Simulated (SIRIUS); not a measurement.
# MnSe in SIRIUS: convergence with wave cutoff

Input of the first run (wave cutoff 139.3 eV); the others differ in this setting and in those tied to it:

The input sirius.json:

```json
{
  "control": {
    "processing_unit": "cpu",
    "verbosity": 2,
    "num_bands_to_print": 18,
    "print_forces": true,
    "print_stress": true
  },
  "parameters": {
    "electronic_structure_method": "pseudopotential",
    "xc_functionals": ["XC_GGA_X_PBE", "XC_GGA_C_PBE"],
    "gk_cutoff": 3.2,
    "pw_cutoff": 10.0,
    "ngridk": [7, 7, 7],
    "shiftk": [0, 0, 0],
    "smearing": "gaussian",
    "smearing_width": 0.0018374661,
    "num_bands": 18,
    "num_mag_dims": 1,
    "num_dft_iter": 100,
    "energy_tol": 1e-08,
    "density_tol": 1e-06
  },
  "iterative_solver": {
    "type": "davidson",
    "min_tolerance": 1e-10
  },
  "mixer": {
    "type": "anderson",
    "beta": 0.5,
    "max_history": 8
  },
  "settings": {
    "tol_ne": 1e-10,
    "smooth_initial_mag": true
  },
  "unit_cell": {
    "lattice_vectors": [
      [0.0, 0.707106781187, 0.707106781187],
      [0.707106781187, 0.0, 0.707106781187],
      [0.707106781187, 0.707106781187, 0.0]
    ],
    "lattice_vectors_scale": 7.3073296697,
    "atom_coordinate_units": "lattice",
    "atom_types": ["Se", "Mn"],
    "atom_files": {
      "Mn": "Mn.json",
      "Se": "Se.json"
    },
    "atoms": {
      "Se": [
        [0.5, 0.5, 0.5, 0.0, 0.0, 0.0]
      ],
      "Mn": [
        [0.0, 0.0, 0.0, 0.0, 0.0, 4.0]
      ]
    }
  }
}
```

Potentials or basis: GBRV 1.5 PBE (ultrasoft).

Command:

```console
$ upf_to_json mn_pbe_v1.5.uspp.F.UPF
$ upf_to_json se_pbe_v1.uspp.F.UPF
$ OMP_NUM_THREADS=1 sirius.scf --input=sirius.json --output=out.json --task=0
```

The cell is a database's computed one.

Hardware: 1 thread of Arm Neoverse V2, with other jobs on the host.

Question: The values tried are 139.3 eV, 200.6 eV, 273.1 eV, 356.7 eV, 451.4 eV, 557.3 eV, 737 eV, 941.8 eV, loosest first. From which on does the absolute moment stay within 0.02 μB of the tightest run that finished?

Answer: From 273.1 eV on.

| wave cutoff | energy less the tightest run, at zero smearing (meV/atom) | pressure (GPa) | absolute moment (μB) | SCF cycles | CPU time (s) | peak memory (GiB) |
| --- | --- | --- | --- | --- | --- | --- |
| 139.3 eV | 156468.39 | -2084.43 | 0.52 | 26 | 11 | 0.12 |
| 200.6 eV | 43875.61 | -1052.80 | - | 27 | 13 | 0.16 |
| 273.1 eV | 7354.43 | -270.07 | 4.72 | 26 | 19 | 0.2 |
| 356.7 eV | 775.33 | -45.08 | 4.74 | 31 | 32 | 0.25 |
| 451.4 eV | 33.64 | -4.89 | 4.73 | 26 | 39 | 0.31 |
| 557.3 eV | 9.62 | -2.46 | 4.73 | 27 | 42 | 0.39 |
| 737 eV | 5.42 | -2.40 | 4.73 | 27 | 83 | 0.54 |
| 941.8 eV | 0.00 | -2.26 | 4.73 | 27 | 120 | 0.71 |

Not settled before the last step: the energy (to 1 meV/atom), the pressure (to 0.1 GPa). The tightest run that finished is the yardstick and may itself not be fully converged.

Caveat, for the tightest run too: a cell with one magnetic atom can't hold antiferromagnetic order, which such compounds often take.
